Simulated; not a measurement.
## ScCl3: input, output and frames of a trajectory

The calculation used DFT PBEsol, scalar-relativistic, plane waves, PAW. Settings: plane waves to 420 eV, k-mesh 2×2×1 (shifted by 0.5, 0.5, 0.0 steps), Fermi–Dirac smearing 0.02 eV. The mesh is coarse. No spin polarisation.

16 atoms, starting at 1.00 times the perfect crystal's volume (space group R-3, the cell as given, not relaxed at this level); Langevin thermostat at 200 K (friction 0.02 fs⁻¹), fixed cell; 57 steps of 3 fs. The run is short and not equilibrated.

Self-consistency was reached.

Command:
```bash
dft run input.yaml --threads 4 --pin off --max-ram 5120MiB --backend cpu --events-out ev --progress --plain --runs-dir out
```

Input:
```yaml
crystal:
  lattice:
    - [-3.1919986625, -5.5287038611, 0.0]
    - [-3.1919986625, 1.842901287, 5.92667]
    - [-6.383997325, 3.6858025741, -5.92667]
  atoms:
    - { symbol: Sc, position: [0.5, 0.1666, 0.1667] }
    - { symbol: Sc, position: [0.0, 0.6666, 0.6667] }
    - { symbol: Sc, position: [0.5, 0.8334, 0.8333] }
    - { symbol: Sc, position: [0.0, 0.3334, 0.3333] }
    - { symbol: Cl, position: [0.83335, 0.33065, 0.08465] }
    - { symbol: Cl, position: [0.33335, 0.83065, 0.58465] }
    - { symbol: Cl, position: [0.3333, 0.164, 0.918] }
    - { symbol: Cl, position: [0.8333, 0.664, 0.418] }
    - { symbol: Cl, position: [0.33335, 0.49735, 0.25135] }
    - { symbol: Cl, position: [0.83335, 0.99735, 0.75135] }
    - { symbol: Cl, position: [0.16665, 0.66935, 0.91535] }
    - { symbol: Cl, position: [0.66665, 0.16935, 0.41535] }
    - { symbol: Cl, position: [0.6667, 0.836, 0.082] }
    - { symbol: Cl, position: [0.1667, 0.336, 0.582] }
    - { symbol: Cl, position: [0.66665, 0.50265, 0.74865] }
    - { symbol: Cl, position: [0.16665, 0.00265, 0.24865] }
basis:
  ecutwfc: 420
kpoints:
  mp_grid: { grid: [2, 2, 1], shift: [0.5, 0.5, 0.0] }
hamiltonian:
  xc: pbesol
scf:
  occupations: { method: fermi_dirac, width: 0.02 }
  lower_state_search: "off"
  convergence: { dr2_threshold: 1.0e-07 }
output:
  forces: true
  stress: true
md:
  timestep: 3.0
  n_steps: 57
  ensemble: nvt_langevin
  temperature: 200.0
  initial_velocities: maxwell_boltzmann
  seed: 42978
  friction: 0.02
```

Output (its end):
```
...
md step    57: t =   171.00 fs T =   251.6 K  F+E_penalty+E_count = -21208.89415287 eV  E_kin = 0.520423 eV  P_inst = 0.0124 GPa (7 SCF iters)
SCF converged after 7 iterations
Free energy (F): -21208.894153 eV
Harris-Foulkes:  -21208.894153 eV  (|F-HF|=6.91e-9)
Internal energy: -21208.894153 eV  (E = F + TS)
E sigma→0 (E₀):  -21208.894153 eV
Fermi energy:    3.555927 eV
--- Per-component energies (eV) ---
  E_band       = -1213.772170
  E_kinetic    = 2973.955152
  E_local      = -8535.648933  (includes V_loc(G=0)·N_el)
  E_nonlocal   = 667.945954
  E_hartree    = 3037.754498
  E_xc         = -1687.443533
  E_vxc        = -1973.611805  (∫ρ·V_xc dr)
  E_paw        = -11423.673785  (= ΣΔE_a)
  E_vpaw       = -421.921659  (= ΣTr[D̂ρ^β])
  E_aug_tail   = 0.001166  (compensation charges beyond the density's cutoff)
  E_ewald      = -6243.241957
  E_core_change = 1.457285  (= ΣΔE_core)
  E_smearing   = -0.000000  (= −TS)
  E_closure    = -0.000000  (closes the sum)
  Σ components = -21208.894153   (vs F -21208.894153, Δ=0.00e0)
--- Forces (eV/Å), atoms counted from 1 ---
  atom   1  Sc    -0.43191727    -0.31661001     0.41859289
  atom   2  Sc     0.15732680    -0.44892618     0.46932606
  atom   3  Sc    -0.12024003    -1.15966891    -0.03320335
  atom   4  Sc     0.01150961    -0.06254891     0.09977783
  atom   5  Cl    -0.13357787    -0.06898311     0.17416360
  atom   6  Cl    -0.17666324     0.33411253    -0.34754226
  atom   7  Cl    -0.12699344     0.12569819     0.24518518
  atom   8  Cl    -0.13316024     0.23598290    -0.42840290
  atom   9  Cl     0.05091926     0.08744682    -0.19392278
  atom  10  Cl    -0.01413766     0.13916006    -0.20170975
  atom  11  Cl     0.30109855     0.24460923    -0.15598047
  atom  12  Cl    -0.36438254     0.23475430    -0.20285815
  atom  13  Cl     0.84531525    -0.40269577    -0.00174535
  atom  14  Cl     0.28425878     0.19550072     0.17677848
  atom  15  Cl     0.08998842     0.10358083    -0.12388038
  atom  16  Cl    -0.23936013     0.75858630     0.10547888
  max |Σ_I F_I| component: 5.75e-5 eV/Å
--- Stress (GPa, compression-positive) ---
       -0.615456      -0.091928      -0.683241
       -0.091928       0.069518      -0.258806
       -0.683241      -0.258806       0.184495
  P = ⅓ Tr σ = -0.1205 GPa (-1.205 kbar)
--- MD trajectory: 57 steps, t = 0.0 → 171.0 fs ---
  final state: T = 251.6 K   F+E_penalty+E_count = -21208.89415287 eV   E_kin = 0.520423 eV
```

Frames along the run (Å, eV/Å; dE is the potential energy from the first frame):

```xyz
16
Lattice="-3.192 -5.529 0.000 -3.192 1.843 5.927 -6.384 3.686 -5.927" Properties=species:S:1:pos:R:3:forces:R:3 pbc="T T T" time_fs=0.00 dE_eV=0.0000 T_K=188
Sc   -3.192   -1.843   -0.001    0.003   -0.003    0.001
Sc   -6.384    3.686   -0.001    0.003   -0.003    0.001
Sc   -9.576    1.843    0.001   -0.003    0.003   -0.001
Sc   -3.192    1.843    0.001   -0.003    0.003   -0.001
Cl   -4.256   -3.686    1.458   -0.394    0.661   -0.838
Cl   -7.448    1.843    1.458   -0.394    0.661   -0.838
Cl   -7.448    1.843   -4.469   -0.372   -0.658   -0.846
Cl   -7.448   -1.843    1.458   -0.372   -0.658   -0.846
Cl   -4.256    0.000    1.458    0.762    0.002   -0.842
Cl  -10.640    0.000    1.458    0.762    0.002   -0.841
Cl   -8.512    3.686   -1.458    0.394   -0.661    0.838
Cl   -5.320   -1.843   -1.458    0.394   -0.661    0.838
Cl   -5.320   -1.843    4.469    0.372    0.658    0.846
Cl   -5.320    1.843   -1.458    0.372    0.658    0.846
Cl   -8.512    0.000   -1.458   -0.762   -0.002    0.841
Cl   -2.128    0.000   -1.458   -0.762   -0.002    0.841
16
Lattice="-3.192 -5.529 0.000 -3.192 1.843 5.927 -6.384 3.686 -5.927" Properties=species:S:1:pos:R:3:forces:R:3 pbc="T T T" time_fs=12.00 dE_eV=-0.0540 T_K=206
Sc   -3.166   -1.822    0.015   -0.235   -0.080    0.050
Sc   -6.371    3.682   -0.018   -0.011   -0.007    0.072
Sc   -9.577    1.846    0.020    0.009   -0.024   -0.015
Sc   -3.183    1.837   -0.029   -0.105    0.075    0.132
Cl   -4.267   -3.723    1.419   -0.318    0.717   -0.753
Cl   -7.480    1.852    1.456   -0.319    0.641   -0.756
Cl   -7.460    1.880   -4.460   -0.348   -0.692   -0.847
Cl   -7.425   -1.854    1.423   -0.436   -0.619   -0.735
Cl   -4.291   -0.003    1.460    0.847   -0.039   -0.907
Cl  -10.621    0.003    1.473    0.729    0.035   -0.856
Cl   -8.472    3.688   -1.455    0.241   -0.647    0.805
Cl   -5.365   -1.861   -1.442    0.522   -0.575    0.726
Cl   -5.320   -1.821    4.480    0.385    0.647    0.827
Cl   -5.360    1.837   -1.459    0.421    0.623    0.804
Cl   -8.522    0.005   -1.437   -0.712    0.039    0.739
Cl   -2.156    0.007   -1.464   -0.669   -0.095    0.714
16
Lattice="-3.192 -5.529 0.000 -3.192 1.843 5.927 -6.384 3.686 -5.927" Properties=species:S:1:pos:R:3:forces:R:3 pbc="T T T" time_fs=27.00 dE_eV=-0.5387 T_K=327
Sc   -3.161   -1.813    0.044   -0.515   -0.037   -0.100
Sc   -6.356    3.686   -0.014   -0.022    0.060    0.086
Sc   -9.562    1.880    0.037   -0.187   -0.191   -0.138
Sc   -3.178    1.851   -0.058   -0.244   -0.040    0.173
Cl   -4.272   -3.692    1.368   -0.259    0.534   -0.437
Cl   -7.535    1.900    1.423   -0.040    0.462   -0.315
Cl   -7.503    1.910   -4.526    0.001   -0.555   -0.364
Cl   -7.433   -1.885    1.337   -0.341   -0.360   -0.188
Cl   -4.275   -0.014    1.419    0.659    0.044   -0.606
Cl  -10.581    0.019    1.478    0.607    0.061   -0.747
Cl   -8.403    3.663   -1.417   -0.086   -0.467    0.448
Cl   -5.407   -1.878   -1.407    0.601   -0.348    0.380
Cl   -5.307   -1.743    4.525    0.364    0.378    0.496
Cl   -5.383    1.842   -1.426    0.401    0.495    0.586
Cl   -8.551    0.008   -1.390   -0.557    0.142    0.465
Cl   -2.217    0.025   -1.421   -0.384   -0.181    0.261
16
Lattice="-3.192 -5.529 0.000 -3.192 1.843 5.927 -6.384 3.686 -5.927" Properties=species:S:1:pos:R:3:forces:R:3 pbc="T T T" time_fs=39.00 dE_eV=-0.7816 T_K=337
Sc   -3.190   -1.803    0.060   -0.541   -0.299   -0.273
Sc   -6.356    3.694   -0.017    0.060    0.172    0.318
Sc   -9.548    1.917    0.037   -0.472   -0.272   -0.195
Sc   -3.189    1.844   -0.084   -0.232    0.041    0.451
Cl   -4.279   -3.660    1.341   -0.270    0.327   -0.211
Cl   -7.576    1.946    1.408    0.269    0.350    0.040
Cl   -7.531    1.940   -4.598    0.325   -0.434    0.085
Cl   -7.440   -1.908    1.289   -0.260   -0.197    0.164
Cl   -4.247   -0.051    1.372    0.297    0.331   -0.143
Cl  -10.526    0.040    1.444    0.384    0.027   -0.468
Cl   -8.356    3.629   -1.395   -0.319   -0.270    0.050
Cl   -5.422   -1.912   -1.391    0.637   -0.094    0.064
Cl   -5.277   -1.686    4.571    0.262    0.141    0.125
Cl   -5.357    1.875   -1.379    0.215    0.223    0.191
Cl   -8.603    0.019   -1.351   -0.285    0.189    0.113
Cl   -2.269    0.022   -1.363   -0.070   -0.233   -0.310
16
Lattice="-3.192 -5.529 0.000 -3.192 1.843 5.927 -6.384 3.686 -5.927" Properties=species:S:1:pos:R:3:forces:R:3 pbc="T T T" time_fs=54.00 dE_eV=-0.7613 T_K=290
Sc   -3.243   -1.806    0.061    0.131   -0.575   -0.536
Sc   -6.335    3.707   -0.028   -0.298    0.167    0.522
Sc   -9.571    1.947    0.027   -0.389   -0.145    0.130
Sc   -3.190    1.846   -0.105   -0.251   -0.092    0.623
Cl   -4.291   -3.598    1.317   -0.343   -0.124    0.126
Cl   -7.595    2.010    1.381    0.451    0.216    0.318
Cl   -7.514    1.980   -4.657    0.218   -0.340    0.257
Cl   -7.456   -1.952    1.265   -0.086   -0.008    0.483
Cl   -4.199   -0.123    1.329   -0.233    1.040    0.540
Cl  -10.457    0.066    1.418    0.112   -0.080   -0.122
Cl   -8.356    3.582   -1.365   -0.244    0.039   -0.359
Cl   -5.405   -1.940   -1.373    0.554    0.149   -0.295
Cl   -5.240   -1.641    4.615   -0.039   -0.104   -0.349
Cl   -5.335    1.911   -1.343    0.108   -0.059   -0.199
Cl   -8.679    0.052   -1.307    0.118    0.114   -0.421
Cl   -2.338    0.011   -1.344    0.189   -0.198   -0.718
16
Lattice="-3.192 -5.529 0.000 -3.192 1.843 5.927 -6.384 3.686 -5.927" Properties=species:S:1:pos:R:3:forces:R:3 pbc="T T T" time_fs=66.00 dE_eV=-0.6107 T_K=194
Sc   -3.275   -1.812    0.055    0.756   -0.559   -0.825
Sc   -6.317    3.708    0.001   -0.753    0.215    0.154
Sc   -9.598    1.981    0.009   -0.212   -0.194    0.570
Sc   -3.198    1.871   -0.101   -0.073   -0.715    0.327
Cl   -4.285   -3.572    1.304   -0.471   -0.383    0.320
Cl   -7.597    2.053    1.353    0.500    0.065    0.553
Cl   -7.502    2.007   -4.670    0.013   -0.292    0.260
Cl   -7.482   -1.980    1.261    0.213    0.149    0.797
Cl   -4.162   -0.136    1.300   -0.518    1.415    0.928
Cl  -10.405    0.089    1.403   -0.079   -0.203    0.168
Cl   -8.391    3.550   -1.328    0.132    0.431   -0.692
Cl   -5.388   -1.966   -1.379    0.476    0.317   -0.461
Cl   -5.217   -1.635    4.640   -0.419   -0.173   -0.670
Cl   -5.317    1.916   -1.346    0.038   -0.016   -0.220
Cl   -8.728    0.082   -1.273    0.324   -0.106   -0.718
Cl   -2.364   -0.008   -1.383    0.071    0.049   -0.492
16
Lattice="-3.192 -5.529 0.000 -3.192 1.843 5.927 -6.384 3.686 -5.927" Properties=species:S:1:pos:R:3:forces:R:3 pbc="T T T" time_fs=78.00 dE_eV=-0.6474 T_K=238
Sc   -3.271   -1.816    0.025    0.563   -0.196   -0.370
Sc   -6.319    3.687    0.057   -0.876    0.478   -0.619
Sc   -9.636    2.007    0.009    0.330   -0.246    0.651
Sc   -3.186    1.870   -0.104   -0.175   -0.782    0.227
Cl   -4.293   -3.541    1.320   -0.450   -0.380    0.289
Cl   -7.578    2.089    1.355    0.218   -0.158    0.624
Cl   -7.502    2.035   -4.680   -0.067   -0.276    0.277
Cl   -7.510   -2.009    1.279    0.546    0.157    0.862
Cl   -4.164   -0.093    1.294   -0.297    0.991    0.630
Cl  -10.361    0.099    1.413   -0.194   -0.201    0.333
Cl   -8.426    3.556   -1.336    0.353    0.425   -0.526
Cl   -5.342   -1.986   -1.402    0.317    0.286   -0.442
Cl   -5.211   -1.651    4.646   -0.714   -0.185   -0.817
Cl   -5.299    1.910   -1.368    0.025    0.173   -0.049
Cl   -8.770    0.109   -1.272    0.308   -0.312   -0.592
Cl   -2.381   -0.033   -1.407    0.115    0.226   -0.479
16
Lattice="-3.192 -5.529 0.000 -3.192 1.843 5.927 -6.384 3.686 -5.927" Properties=species:S:1:pos:R:3:forces:R:3 pbc="T T T" time_fs=93.00 dE_eV=-0.7923 T_K=296
Sc   -3.244   -1.831   -0.029    0.058    0.335    0.215
Sc   -6.346    3.638    0.099   -0.319    0.883   -0.903
Sc   -9.650    2.003    0.021    0.529   -0.050    0.447
Sc   -3.147    1.836   -0.094   -0.522   -0.049    0.089
Cl   -4.339   -3.497    1.340   -0.119   -0.212    0.243
Cl   -7.547    2.088    1.397   -0.205   -0.347    0.548
Cl   -7.508    2.078   -4.665   -0.113   -0.496    0.037
Cl   -7.523   -2.055    1.339    0.506    0.125    0.496
Cl   -4.178    0.000    1.307    0.091    0.181    0.077
Cl  -10.315    0.104    1.440   -0.261   -0.135    0.342
Cl   -8.414    3.611   -1.337    0.141    0.072   -0.160
Cl   -5.272   -1.974   -1.479    0.103   -0.084    0.027
Cl   -5.228   -1.678    4.608   -0.513   -0.078   -0.516
Cl   -5.281    1.945   -1.383    0.085    0.197    0.012
Cl   -8.820    0.144   -1.295    0.304   -0.433   -0.389
Cl   -2.380   -0.020   -1.422    0.236    0.092   -0.566
16
Lattice="-3.192 -5.529 0.000 -3.192 1.843 5.927 -6.384 3.686 -5.927" Properties=species:S:1:pos:R:3:forces:R:3 pbc="T T T" time_fs=105.00 dE_eV=-0.8165 T_K=240
Sc   -3.237   -1.816   -0.047   -0.085    0.206    0.112
Sc   -6.366    3.625    0.094    0.094    0.868   -0.579
Sc   -9.640    1.994    0.048    0.337    0.065    0.151
Sc   -3.140    1.817   -0.072   -0.475    0.467   -0.199
Cl   -4.372   -3.484    1.361    0.136    0.019    0.124
Cl   -7.538    2.071    1.443   -0.234   -0.192    0.282
Cl   -7.506    2.092   -4.647   -0.190   -0.576   -0.105
Cl   -7.531   -2.082    1.404    0.298    0.115    0.096
Cl   -4.191    0.082    1.295    0.112   -0.334    0.050
Cl  -10.283    0.107    1.457   -0.309   -0.141    0.317
Cl   -8.384    3.654   -1.326   -0.098   -0.134   -0.040
Cl   -5.233   -1.975   -1.557    0.111   -0.261    0.491
Cl   -5.247   -1.700    4.575   -0.245    0.157   -0.042
Cl   -5.268    1.979   -1.388    0.080    0.179   -0.006
Cl   -8.837    0.176   -1.320    0.315   -0.470   -0.267
Cl   -2.348   -0.010   -1.440    0.153    0.031   -0.386
16
Lattice="-3.192 -5.529 0.000 -3.192 1.843 5.927 -6.384 3.686 -5.927" Properties=species:S:1:pos:R:3:forces:R:3 pbc="T T T" time_fs=117.00 dE_eV=-0.7788 T_K=216
Sc   -3.228   -1.785   -0.057   -0.141    0.006   -0.173
Sc   -6.371    3.654    0.074    0.363    0.573   -0.055
Sc   -9.625    1.999    0.072    0.163    0.045   -0.043
Sc   -3.162    1.807   -0.060   -0.158    0.772   -0.504
Cl   -4.381   -3.464    1.356    0.165    0.085    0.063
Cl   -7.543    2.057    1.488   -0.126    0.121   -0.120
Cl   -7.512    2.084   -4.626   -0.184   -0.545   -0.157
Cl   -7.530   -2.095    1.480    0.081    0.054   -0.379
Cl   -4.193    0.135    1.291    0.032   -0.671    0.107
Cl  -10.271    0.104    1.460   -0.326   -0.092    0.285
Cl   -8.352    3.685   -1.315   -0.342   -0.227   -0.055
Cl   -5.204   -1.993   -1.609    0.084   -0.256    0.737
Cl   -5.279   -1.708    4.554    0.052    0.290    0.292
Cl   -5.273    2.018   -1.412    0.144    0.173    0.087
Cl   -8.842    0.206   -1.348    0.298   -0.459   -0.143
Cl   -2.297   -0.013   -1.492   -0.106    0.130    0.059
16
Lattice="-3.192 -5.529 0.000 -3.192 1.843 5.927 -6.384 3.686 -5.927" Properties=species:S:1:pos:R:3:forces:R:3 pbc="T T T" time_fs=132.00 dE_eV=-0.7337 T_K=223
Sc   -3.205   -1.757   -0.073   -0.199   -0.025   -0.075
Sc   -6.360    3.738    0.040    0.468    0.145    0.233
Sc   -9.611    2.026    0.103    0.101   -0.113   -0.232
Sc   -3.180    1.851   -0.084    0.156    0.376   -0.313
Cl   -4.372   -3.460    1.353    0.082    0.146   -0.114
Cl   -7.559    2.053    1.495    0.068    0.387   -0.342
Cl   -7.506    2.043   -4.596   -0.178   -0.381   -0.105
Cl   -7.495   -2.120    1.539   -0.206    0.134   -0.777
Cl   -4.174    0.164    1.301    0.140   -0.725   -0.105
Cl  -10.275    0.092    1.483   -0.248    0.033    0.112
Cl   -8.336    3.713   -1.326   -0.376   -0.252    0.017
Cl   -5.174   -2.032   -1.607   -0.034   -0.087    0.571
Cl   -5.304   -1.689    4.556    0.352    0.162    0.368
Cl   -5.284    2.028   -1.428    0.144    0.284    0.194
Cl   -8.800    0.247   -1.376    0.139   -0.466    0.081
Cl   -2.220   -0.063   -1.552   -0.409    0.382    0.487
16
Lattice="-3.192 -5.529 0.000 -3.192 1.843 5.927 -6.384 3.686 -5.927" Properties=species:S:1:pos:R:3:forces:R:3 pbc="T T T" time_fs=144.00 dE_eV=-0.7126 T_K=184
Sc   -3.187   -1.739   -0.085   -0.222   -0.030    0.066
Sc   -6.350    3.795    0.001    0.382    0.000    0.306
Sc   -9.595    2.073    0.121    0.062   -0.509   -0.353
Sc   -3.194    1.880   -0.098    0.205    0.029   -0.083
Cl   -4.348   -3.456    1.324   -0.044    0.072   -0.063
Cl   -7.552    2.058    1.475    0.132    0.446   -0.350
Cl   -7.506    2.000   -4.576   -0.171   -0.153    0.056
Cl   -7.481   -2.132    1.539   -0.299    0.193   -0.841
Cl   -4.145    0.143    1.315    0.196   -0.511   -0.248
Cl  -10.273    0.087    1.507   -0.149    0.109   -0.100
Cl   -8.364    3.721   -1.342   -0.224   -0.188    0.072
Cl   -5.159   -2.061   -1.569   -0.155    0.093    0.218
Cl   -5.318   -1.666    4.568    0.564   -0.034    0.278
Cl   -5.305    2.026   -1.450    0.212    0.327    0.296
Cl   -8.770    0.247   -1.386    0.017   -0.363    0.190
Cl   -2.172   -0.093   -1.571   -0.507    0.521    0.556
16
Lattice="-3.192 -5.529 0.000 -3.192 1.843 5.927 -6.384 3.686 -5.927" Properties=species:S:1:pos:R:3:forces:R:3 pbc="T T T" time_fs=159.00 dE_eV=-0.7243 T_K=205
Sc   -3.165   -1.713   -0.099   -0.360   -0.213    0.190
Sc   -6.343    3.854   -0.024    0.247   -0.160    0.335
Sc   -9.570    2.138    0.129    0.094   -1.012   -0.414
Sc   -3.196    1.886   -0.113    0.218   -0.097    0.033
Cl   -4.330   -3.447    1.294   -0.152   -0.006    0.017
Cl   -7.505    2.099    1.459   -0.021    0.388   -0.364
Cl   -7.514    1.952   -4.555   -0.185    0.160    0.317
Cl   -7.481   -2.121    1.490   -0.269    0.207   -0.690
Cl   -4.098    0.090    1.332    0.147   -0.107   -0.266
Cl  -10.279    0.114    1.513   -0.059    0.125   -0.207
Cl   -8.422    3.733   -1.353    0.057   -0.055    0.064
Cl   -5.129   -2.084   -1.554   -0.286    0.185   -0.003
Cl   -5.320   -1.634    4.583    0.762   -0.243    0.124
Cl   -5.316    2.036   -1.458    0.239    0.313    0.314
Cl   -8.753    0.225   -1.382    0.005   -0.115    0.131
Cl   -2.152   -0.090   -1.566   -0.438    0.631    0.419
16
Lattice="-3.192 -5.529 0.000 -3.192 1.843 5.927 -6.384 3.686 -5.927" Properties=species:S:1:pos:R:3:forces:R:3 pbc="T T T" time_fs=171.00 dE_eV=-0.7507 T_K=252
Sc   -3.143   -1.714   -0.094   -0.432   -0.317    0.419
Sc   -6.342    3.910   -0.040    0.157   -0.449    0.469
Sc   -9.533    2.170    0.117   -0.120   -1.160   -0.033
Sc   -3.175    1.873   -0.145    0.012   -0.063    0.100
Cl   -4.330   -3.454    1.261   -0.134   -0.069    0.174
Cl   -7.460    2.128    1.444   -0.177    0.334   -0.348
Cl   -7.521    1.922   -4.511   -0.127    0.126    0.245
Cl   -7.496   -2.105    1.413   -0.133    0.236   -0.428
Cl   -4.056    0.067    1.332    0.051    0.087   -0.194
Cl  -10.301    0.142    1.503   -0.014    0.139   -0.202
Cl   -8.470    3.723   -1.354    0.301    0.245   -0.156
Cl   -5.100   -2.088   -1.540   -0.364    0.235   -0.203
Cl   -5.298   -1.602    4.583    0.845   -0.403   -0.002
Cl   -5.331    2.075   -1.449    0.284    0.196    0.177
Cl   -8.733    0.224   -1.359    0.090    0.104   -0.124
Cl   -2.164   -0.089   -1.535   -0.239    0.759    0.105
```

Wall-clock times with 16 atoms in the input: PBEsol single point, 1.8 s; PBEsol dynamics run, 79 s. They ran on 4 threads (processor not recorded). This isn't a like-for-like benchmark. The program was a development build.
